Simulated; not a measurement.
**Ni3Ge: an energy map of one atom**

This session takes Ni3Ge and sets out to map the energy of atom 1 (Ni) over a plane.

Method: DFT PBEsol, scalar-relativistic, plane waves, PAW.

1 further run of the same task is left out (set aside as unsound or not needed). Runs told in other sessions of the task aren't counted.

## 1. The system as given

The structure is cubic, space group Pm-3m (No. 221). The conventional cell has a = 3.525 Å, b = 3.525 Å, c = 3.525 Å, α = 90.00°, β = 90.00°, γ = 90.00°. Around Ni (site symmetry 4/mmm) lie 8 Ni at 2.49 Å and 4 Ge at 2.49 Å. Ge (site symmetry m-3m) has 12 Ni at 2.49 Å in its first shell of neighbours.

Structure file:

```
Ni Ge
1.0
     3.52491    0.00000    0.00000
     0.00000    3.52491    0.00000
     0.00000    0.00000    3.52491
Ni Ge
3 1
Direct
  0.50000 0.00000 0.50000
  0.00000 0.50000 0.50000
  0.50000 0.50000 0.00000
  0.00000 0.00000 0.00000
```

It goes back to an entry of the Materials Project, which need not be the stable form.

This cell was relaxed beforehand with the same method: volume 10.95 Å³/atom, gap on the mesh none (metal).

## 2. Zero of energy

The reference gives a free energy of -21669.7994 eV, pressure 0.03 GPa, largest force 0.000 eV/Å and gap on the mesh none (metal). It was computed beforehand with the settings of the runs below.

## 3. Setting up an energy map of one atom

Atom 1 (Ni) is moved by p along (0.707, 0.707, 0.000) and q along (0.000, 0.000, 1.000) (Å), all else fixed; its images in the other cells move with it. Points alike by symmetry are run once.

## 4. p = -0.300, q = -0.300

input.yaml reads:

```yaml
crystal:
  lattice:
    - [3.5249142746, 0.0, 0.0]
    - [0.0, 3.5249142746, 0.0]
    - [0.0, 0.0, 3.5249142746]
  atoms:
    - { symbol: Ni, position: [0.4398192359, -0.0601807641, 0.4148915472] }
    - { symbol: Ni, position: [0.0, 0.5, 0.5] }
    - { symbol: Ni, position: [0.5, 0.5, 0.0] }
    - { symbol: Ge, position: [0.0, 0.0, 0.0] }
basis:
  ecutwfc: 420
kpoints:
  mp_grid: { grid: [14, 14, 14] }
hamiltonian:
  xc: pbesol
scf:
  occupations: { method: gaussian, width: 0.15 }
output:
  forces: true
  stress: true
  eigenvalues: true
```

Run with:

```
> dft run input.yaml --threads 2 --pin off --max-ram 5120MiB --backend cpu --events-out ev --progress --plain --runs-dir out
```

Log, cut to the lines that bear on the results:

```text
Warning: RAYON_NUM_THREADS=2 ignored (pool sized by the plan → 2); use --threads N
[...]
Pseudopotentials: kind: paw
Pseudopotential: Ni, paw, valence charge 18, recommended cutoff 420 eV (normal), Ni.paw
Pseudopotential: Ge, paw, valence charge 14, recommended cutoff 420 eV (normal), Ge.paw
Functional definition: PBEsol
[...]
Crystal: 4 atoms, lattice volume = 43.797 Å³
Basis set: ecut = 420 eV, 847 PW (Γ), exchange–correlation on 48×48×48 points (8 copies of the dense FFT grid, shifted against one another)
Bands: 41, of which v1, the nominal top of the filled ones, is band 34 counted from 1 (33 counted from 0)
Symmetry: 1 space group operations
Space group: P1 (ITA 1), of the structure as read, at distance tolerance 3.5e-5 Å
k-points: 1376 of 2744 (time reversal used)
[...]
SCF iter   1: F=—  HF=-21668.839189 eV  |F-HF|=—  |Δ(HF+E_count)|=         —  Δρ=2.09e-2  dr2=9.74e-2  ethr=1.77e-3  ⟨swp⟩=5.3  Hψ=179705  notcnv=0  defer=114
[...]
SCF iter   8: F=-21668.820451 eV  HF=-21668.820451 eV  |F-HF|=8.96e-9  |Δ(HF+E_count)|=   7.11e-8  Δρ=6.66e-6  dr2=1.36e-8  ethr=1.47e-10  ⟨swp⟩=7.9  Hψ=241569  notcnv=0
[...]
SCF converged after 8 iterations
Free energy (F): -21668.820451 eV
[...]
E sigma→0 (E₀):  -21668.809556 eV
Entropy (-TS):   -0.021790 eV (-5.447 meV/atom)
Fermi energy:    18.687991 eV
[...]
--- Forces (eV/Å), atoms counted from 1 ---
  atom   1  Ni     2.58775187     2.93050304     3.49411833
  atom   2  Ni    -1.34537577    -1.44373355     0.34300084
  atom   3  Ni     0.32040268    -1.86922995    -2.05208324
  atom   4  Ge    -1.56277194     0.38241530    -1.78502938
[...]
--- Stress (GPa, compression-positive) ---
       11.820163       2.613607       3.933781
        2.613607      13.736258       4.965997
        3.933781       4.965997      11.970689
  P = ⅓ Tr σ = 12.5090 GPa (125.090 kbar)
--- Band table (eV; the first three rows and the last of 1376) ---
[...]
```

Wall time 42 s (2 threads of AMD EPYC 9R45 (Zen 5), shared host); peak memory 1.9 GiB.

## 5. At p = -0.300, q = 0.000

Edit input.yaml of step 4 so:

```diff
@@ -6,3 +6,3 @@
   atoms:
-    - { symbol: Ni, position: [0.4398192359, -0.0601807641, 0.4148915472] }
+    - { symbol: Ni, position: [0.4398192359, -0.0601807641, 0.5] }
     - { symbol: Ni, position: [0.0, 0.5, 0.5] }
```

Run with:

```
> dft run input.yaml --threads 2 --pin off --max-ram 5120MiB --backend cpu --events-out ev --progress --plain --runs-dir out
```

Log, cut to the lines that bear on the results:

```text
Warning: RAYON_NUM_THREADS=2 ignored (pool sized by the plan → 2); use --threads N
[...]
Pseudopotentials: kind: paw
Pseudopotential: Ni, paw, valence charge 18, recommended cutoff 420 eV (normal), Ni.paw
Pseudopotential: Ge, paw, valence charge 14, recommended cutoff 420 eV (normal), Ge.paw
Functional definition: PBEsol
[...]
Crystal: 4 atoms, lattice volume = 43.797 Å³
Basis set: ecut = 420 eV, 847 PW (Γ), exchange–correlation on 48×48×48 points (8 copies of the dense FFT grid, shifted against one another)
Bands: 41, of which v1, the nominal top of the filled ones, is band 34 counted from 1 (33 counted from 0)
Symmetry: 2 space group operations
Space group: Pm (ITA 6), of the structure as read, at distance tolerance 3.5e-5 Å
k-points: 800 of 2744 (time reversal used)
[...]
SCF iter   1: F=—  HF=-21669.345291 eV  |F-HF|=—  |Δ(HF+E_count)|=         —  Δρ=2.06e-2  dr2=9.64e-2  ethr=1.77e-3  ⟨swp⟩=5.3  Hψ=104551  notcnv=0  defer=66
[...]
SCF iter   8: F=-21669.326668 eV  HF=-21669.326668 eV  |F-HF|=1.34e-8  |Δ(HF+E_count)|=   5.60e-8  Δρ=7.42e-6  dr2=1.77e-8  ethr=1.47e-10  ⟨swp⟩=7.9  Hψ=139610  notcnv=0
[...]
SCF converged after 8 iterations
Free energy (F): -21669.326668 eV
[...]
E sigma→0 (E₀):  -21669.315484 eV
Entropy (-TS):   -0.022370 eV (-5.592 meV/atom)
Fermi energy:    18.684430 eV
[...]
--- Forces (eV/Å), atoms counted from 1 ---
  atom   1  Ni     2.21440464     2.54427996     0.00000000
  atom   2  Ni    -1.53239347    -1.59217510     0.00000000
  atom   3  Ni     0.16695704    -1.17726267     0.00000000
  atom   4  Ge    -0.84896208     0.22511775     0.00000000
[...]
--- Stress (GPa, compression-positive) ---
        5.904394       4.190257       0.000000
        4.190257       6.984433       0.000000
        0.000000       0.000000       5.174555
  P = ⅓ Tr σ = 6.0211 GPa (60.211 kbar)
--- Band table (eV; the first three rows and the last of 800) ---
[...]
```

Wall time 25 s (2 threads of AMD EPYC 9R45 (Zen 5), shared host); peak memory 1.3 GiB.

## 6. p = 0.000, q = -0.300

Edit input.yaml of step 5 so:

```diff
@@ -6,3 +6,3 @@
   atoms:
-    - { symbol: Ni, position: [0.4398192359, -0.0601807641, 0.5] }
+    - { symbol: Ni, position: [0.5, 0.0, 0.4148915472] }
     - { symbol: Ni, position: [0.0, 0.5, 0.5] }
```

Run with:

```
> dft run input.yaml --threads 2 --pin off --max-ram 5120MiB --backend cpu --events-out ev --progress --plain --runs-dir out
```

Log, cut to the lines that bear on the results:

```text
[...]
SCF converged after 8 iterations
Free energy (F): -21669.381555 eV
[...]
E sigma→0 (E₀):  -21669.369981 eV
Entropy (-TS):   -0.023148 eV (-5.787 meV/atom)
Fermi energy:    18.669248 eV
[...]
--- Forces (eV/Å), atoms counted from 1 ---
  atom   1  Ni     0.00000000     0.00000000     2.85453442
  atom   2  Ni     0.00000000     0.00000000     0.17581660
  atom   3  Ni     0.00000000     0.00000000    -1.72306372
  atom   4  Ge     0.00000000     0.00000000    -1.30727066
[...]
--- Stress (GPa, compression-positive) ---
        5.287250       0.000000       0.000000
        0.000000       6.973916       0.000000
        0.000000       0.000000       5.456400
  P = ⅓ Tr σ = 5.9059 GPa (59.059 kbar)
--- Band table (eV; the first three rows and the last of 512) ---
[...]
```

Run time: 16 s. Hardware: 2 threads of AMD EPYC 9R45 (Zen 5), shared host; peak memory 0.92 GiB.

## 7. p = -0.300, q = -0.150

Edit input.yaml of step 6 so:

```diff
@@ -6,3 +6,3 @@
   atoms:
-    - { symbol: Ni, position: [0.5, 0.0, 0.4148915472] }
+    - { symbol: Ni, position: [0.4398192359, -0.0601807641, 0.4574457736] }
     - { symbol: Ni, position: [0.0, 0.5, 0.5] }
```

Run with:

```
> dft run input.yaml --threads 2 --pin off --max-ram 5120MiB --backend cpu --events-out ev --progress --plain --runs-dir out
```

Log, cut to the lines that bear on the results:

```text
Warning: RAYON_NUM_THREADS=2 ignored (pool sized by the plan → 2); use --threads N
[...]
Pseudopotentials: kind: paw
Pseudopotential: Ni, paw, valence charge 18, recommended cutoff 420 eV (normal), Ni.paw
Pseudopotential: Ge, paw, valence charge 14, recommended cutoff 420 eV (normal), Ge.paw
Functional definition: PBEsol
[...]
Crystal: 4 atoms, lattice volume = 43.797 Å³
Basis set: ecut = 420 eV, 847 PW (Γ), exchange–correlation on 48×48×48 points (8 copies of the dense FFT grid, shifted against one another)
Bands: 41, of which v1, the nominal top of the filled ones, is band 34 counted from 1 (33 counted from 0)
Symmetry: 1 space group operations
Space group: P1 (ITA 1), of the structure as read, at distance tolerance 3.5e-5 Å
k-points: 1376 of 2744 (time reversal used)
[...]
SCF iter   1: F=—  HF=-21669.222157 eV  |F-HF|=—  |Δ(HF+E_count)|=         —  Δρ=2.07e-2  dr2=9.67e-2  ethr=1.77e-3  ⟨swp⟩=5.3  Hψ=179166  notcnv=0  defer=117
[...]
SCF iter   8: F=-21669.203564 eV  HF=-21669.203564 eV  |F-HF|=1.10e-8  |Δ(HF+E_count)|=   6.88e-8  Δρ=6.99e-6  dr2=1.55e-8  ethr=1.47e-10  ⟨swp⟩=7.7  Hψ=242591  notcnv=0
[...]
SCF converged after 8 iterations
Free energy (F): -21669.203564 eV
[...]
E sigma→0 (E₀):  -21669.192316 eV
Entropy (-TS):   -0.022495 eV (-5.624 meV/atom)
Fermi energy:    18.682685 eV
[...]
--- Forces (eV/Å), atoms counted from 1 ---
  atom   1  Ni     2.29744692     2.63661386     1.65729005
  atom   2  Ni    -1.48287900    -1.55399686     0.17295207
  atom   3  Ni     0.20594365    -1.34540904    -1.00866311
  atom   4  Ge    -1.02051061     0.26274563    -0.82157976
[...]
--- Stress (GPa, compression-positive) ---
        7.274998       3.801985       1.701379
        3.801985       8.640914       2.373992
        1.701379       2.373991       6.992733
  P = ⅓ Tr σ = 7.6362 GPa (76.362 kbar)
--- Band table (eV; the first three rows and the last of 1376) ---
[...]
```

Wall time 42 s (2 threads of AMD EPYC 9R45 (Zen 5), shared host); peak memory 2 GiB.

## 8. Point p = -0.150, q = -0.300

Edit input.yaml of step 7 so:

```diff
@@ -6,3 +6,3 @@
   atoms:
-    - { symbol: Ni, position: [0.4398192359, -0.0601807641, 0.4574457736] }
+    - { symbol: Ni, position: [0.469909618, -0.030090382, 0.4148915472] }
     - { symbol: Ni, position: [0.0, 0.5, 0.5] }
```

Run with:

```
> dft run input.yaml --threads 2 --pin off --max-ram 5120MiB --backend cpu --events-out ev --progress --plain --runs-dir out
```

Log, cut to the lines that bear on the results:

```text
Warning: RAYON_NUM_THREADS=2 ignored (pool sized by the plan → 2); use --threads N
[...]
Pseudopotentials: kind: paw
Pseudopotential: Ni, paw, valence charge 18, recommended cutoff 420 eV (normal), Ni.paw
Pseudopotential: Ge, paw, valence charge 14, recommended cutoff 420 eV (normal), Ge.paw
Functional definition: PBEsol
[...]
Crystal: 4 atoms, lattice volume = 43.797 Å³
Basis set: ecut = 420 eV, 847 PW (Γ), exchange–correlation on 48×48×48 points (8 copies of the dense FFT grid, shifted against one another)
Bands: 41, of which v1, the nominal top of the filled ones, is band 34 counted from 1 (33 counted from 0)
Symmetry: 1 space group operations
Space group: P1 (ITA 1), of the structure as read, at distance tolerance 3.5e-5 Å
k-points: 1376 of 2744 (time reversal used)
[...]
SCF iter   1: F=—  HF=-21669.264404 eV  |F-HF|=—  |Δ(HF+E_count)|=         —  Δρ=2.07e-2  dr2=9.63e-2  ethr=1.77e-3  ⟨swp⟩=5.3  Hψ=179739  notcnv=0  defer=114
[...]
SCF iter   8: F=-21669.245766 eV  HF=-21669.245766 eV  |F-HF|=8.99e-9  |Δ(HF+E_count)|=   6.44e-8  Δρ=6.67e-6  dr2=1.30e-8  ethr=1.47e-10  ⟨swp⟩=7.9  Hψ=241977  notcnv=0
[...]
SCF converged after 8 iterations
Free energy (F): -21669.245766 eV
[...]
E sigma→0 (E₀):  -21669.234410 eV
Entropy (-TS):   -0.022713 eV (-5.678 meV/atom)
Fermi energy:    18.672831 eV
[...]
--- Forces (eV/Å), atoms counted from 1 ---
  atom   1  Ni     1.20188939     1.38666373     3.02320688
  atom   2  Ni    -0.56337019    -0.59362475     0.21362510
  atom   3  Ni     0.13100121    -0.95194965    -1.80703171
  atom   4  Ge    -0.76951738     0.15889210    -1.42978601
[...]
--- Stress (GPa, compression-positive) ---
        6.903171       0.603325       2.236143
        0.603326       8.649369       2.793984
        2.236143       2.793985       7.055072
  P = ⅓ Tr σ = 7.5359 GPa (75.359 kbar)
--- Band table (eV; the first three rows and the last of 1376) ---
[...]
```

It took 42 s on 2 threads of AMD EPYC 9R45 (Zen 5), shared host; peak memory 2 GiB.

## 9. Point p = -0.150, q = 0.000

Edit input.yaml of step 8 so:

```diff
@@ -6,3 +6,3 @@
   atoms:
-    - { symbol: Ni, position: [0.469909618, -0.030090382, 0.4148915472] }
+    - { symbol: Ni, position: [0.469909618, -0.030090382, 0.5] }
     - { symbol: Ni, position: [0.0, 0.5, 0.5] }
```

Run with:

```
> dft run input.yaml --threads 2 --pin off --max-ram 5120MiB --backend cpu --events-out ev --progress --plain --runs-dir out
```

Log, cut to the lines that bear on the results:

```text
[...]
SCF converged after 7 iterations
Free energy (F): -21669.687175 eV
[...]
E sigma→0 (E₀):  -21669.676189 eV
Entropy (-TS):   -0.021971 eV (-5.493 meV/atom)
Fermi energy:    18.680009 eV
[...]
--- Forces (eV/Å), atoms counted from 1 ---
  atom   1  Ni     0.99374587     1.15975350     0.00000000
  atom   2  Ni    -0.64359301    -0.65157913     0.00000000
  atom   3  Ni     0.06118731    -0.60149804     0.00000000
  atom   4  Ge    -0.41130582     0.09327782     0.00000000
[...]
--- Stress (GPa, compression-positive) ---
        1.465363       0.994586       0.000000
        0.994582       1.737045       0.000000
        0.000000       0.000000       1.285522
  P = ⅓ Tr σ = 1.4960 GPa (14.960 kbar)
--- Band table (eV; the first three rows and the last of 800) ---
[...]
```

Run time: 25 s. Hardware: 2 threads of AMD EPYC 9R45 (Zen 5), shared host; peak memory 1.3 GiB.

## 10. Point p = 0.000, q = -0.150

Edit input.yaml of step 9 so:

```diff
@@ -6,3 +6,3 @@
   atoms:
-    - { symbol: Ni, position: [0.469909618, -0.030090382, 0.5] }
+    - { symbol: Ni, position: [0.5, 0.0, 0.4574457736] }
     - { symbol: Ni, position: [0.0, 0.5, 0.5] }
```

Run with:

```
> dft run input.yaml --threads 2 --pin off --max-ram 5120MiB --backend cpu --events-out ev --progress --plain --runs-dir out
```

Log, cut to the lines that bear on the results:

```text
Warning: RAYON_NUM_THREADS=2 ignored (pool sized by the plan → 2); use --threads N
[...]
Pseudopotentials: kind: paw
Pseudopotential: Ni, paw, valence charge 18, recommended cutoff 420 eV (normal), Ni.paw
Pseudopotential: Ge, paw, valence charge 14, recommended cutoff 420 eV (normal), Ge.paw
Functional definition: PBEsol
[...]
Crystal: 4 atoms, lattice volume = 43.797 Å³
Basis set: ecut = 420 eV, 847 PW (Γ), exchange–correlation on 48×48×48 points (8 copies of the dense FFT grid, shifted against one another)
Bands: 41, of which v1, the nominal top of the filled ones, is band 34 counted from 1 (33 counted from 0)
Symmetry: 4 space group operations
Space group: Pmm2 (ITA 25), of the structure as read, at distance tolerance 3.5e-5 Å
k-points: 512 of 2744 (time reversal used)
[...]
SCF iter   1: F=—  HF=-21669.715674 eV  |F-HF|=—  |Δ(HF+E_count)|=         —  Δρ=2.04e-2  dr2=9.47e-2  ethr=1.77e-3  ⟨swp⟩=5.4  Hψ=66848  notcnv=0  defer=43
[...]
SCF iter   8: F=-21669.697095 eV  HF=-21669.697095 eV  |F-HF|=1.26e-9  |Δ(HF+E_count)|=   4.20e-8  Δρ=4.04e-6  dr2=4.46e-9  ethr=1.47e-10  ⟨swp⟩=7.8  Hψ=87578  notcnv=0
[...]
SCF converged after 8 iterations
Free energy (F): -21669.697095 eV
[...]
E sigma→0 (E₀):  -21669.685941 eV
Entropy (-TS):   -0.022309 eV (-5.577 meV/atom)
Fermi energy:    18.674280 eV
[...]
--- Forces (eV/Å), atoms counted from 1 ---
  atom   1  Ni     0.00000000     0.00000000     1.37537418
  atom   2  Ni     0.00000000     0.00000000     0.07876630
  atom   3  Ni     0.00000000     0.00000000    -0.85907115
  atom   4  Ge     0.00000000     0.00000000    -0.59506151
[...]
--- Stress (GPa, compression-positive) ---
        1.236169       0.000000       0.000000
        0.000000       1.735538       0.000000
        0.000000       0.000000       1.517507
  P = ⅓ Tr σ = 1.4964 GPa (14.964 kbar)
--- Band table (eV; the first three rows and the last of 512) ---
[...]
```

Run time: 16 s. Hardware: 2 threads of AMD EPYC 9R45 (Zen 5), shared host; peak memory 0.95 GiB.

## 11. At p = -0.150, q = -0.150

Edit input.yaml of step 10 so:

```diff
@@ -6,3 +6,3 @@
   atoms:
-    - { symbol: Ni, position: [0.5, 0.0, 0.4574457736] }
+    - { symbol: Ni, position: [0.469909618, -0.030090382, 0.4574457736] }
     - { symbol: Ni, position: [0.0, 0.5, 0.5] }
```

Run with:

```
> dft run input.yaml --threads 2 --pin off --max-ram 5120MiB --backend cpu --events-out ev --progress --plain --runs-dir out
```

Log, cut to the lines that bear on the results:

```text
[...]
SCF converged after 8 iterations
Free energy (F): -21669.579240 eV
[...]
E sigma→0 (E₀):  -21669.568033 eV
Entropy (-TS):   -0.022415 eV (-5.604 meV/atom)
Fermi energy:    18.674116 eV
[...]
--- Forces (eV/Å), atoms counted from 1 ---
  atom   1  Ni     1.04212445     1.21475066     1.45122849
  atom   2  Ni    -0.62288016    -0.63676453     0.09959765
  atom   3  Ni     0.07820174    -0.68702612    -0.89745424
  atom   4  Ge    -0.49744369     0.10902643    -0.65336733
[...]
--- Stress (GPa, compression-positive) ---
        2.720518       0.897190       1.004482
        0.897190       3.438268       1.345708
        1.004482       1.345708       2.856711
  P = ⅓ Tr σ = 3.0052 GPa (30.052 kbar)
--- Band table (eV; the first three rows and the last of 1376) ---
[...]
```

Wall time 40 s (2 threads of AMD EPYC 9R45 (Zen 5), shared host); peak memory 2 GiB.

## 12. Results of the scan

Energy above the undisturbed cell in eV/cell; points alike by symmetry are filled in, and a dash was not computed:

| p \ q | -0.300 | -0.150 | 0.000 | 0.150 | 0.300 |
| --- | --- | --- | --- | --- | --- |
| -0.300 | 0.979 | 0.596 | 0.473 | 0.596 | 0.979 |
| -0.150 | 0.554 | 0.220 | 0.112 | 0.220 | 0.554 |
| 0.000 | 0.418 | 0.102 | 0.000 | 0.102 | 0.418 |
| 0.150 | 0.554 | 0.220 | 0.112 | 0.220 | 0.554 |
| 0.300 | 0.979 | 0.596 | 0.473 | 0.596 | 0.979 |

Pressure in GPa:

```
 p \ q  -0.300  -0.150  0.000  0.150  0.300
-0.300    12.5     7.6    6.0    7.6   12.5
-0.150     7.5     3.0    1.5    3.0    7.5
 0.000     5.9     1.5    0.0    1.5    5.9
 0.150     7.5     3.0    1.5    3.0    7.5
 0.300    12.5     7.6    6.0    7.6   12.5
```

## 13. Results

| quantity | value |
| --- | --- |
| highest point | 0.979 eV/cell at (p, q) = (-0.300, -0.300) |
| lowest point away from the origin | 0.102 eV/cell at (0.000, -0.150) |

What this shows: No computed point lies below the origin. Read as harmonic, the points at ±0.150 Å give force constants of 9.97 eV/Å² along p and 9.09 eV/Å² along q, so the site is nearly isotropic in this plane. The final runs have no spin polarisation, so a magnetic state may lie lower.
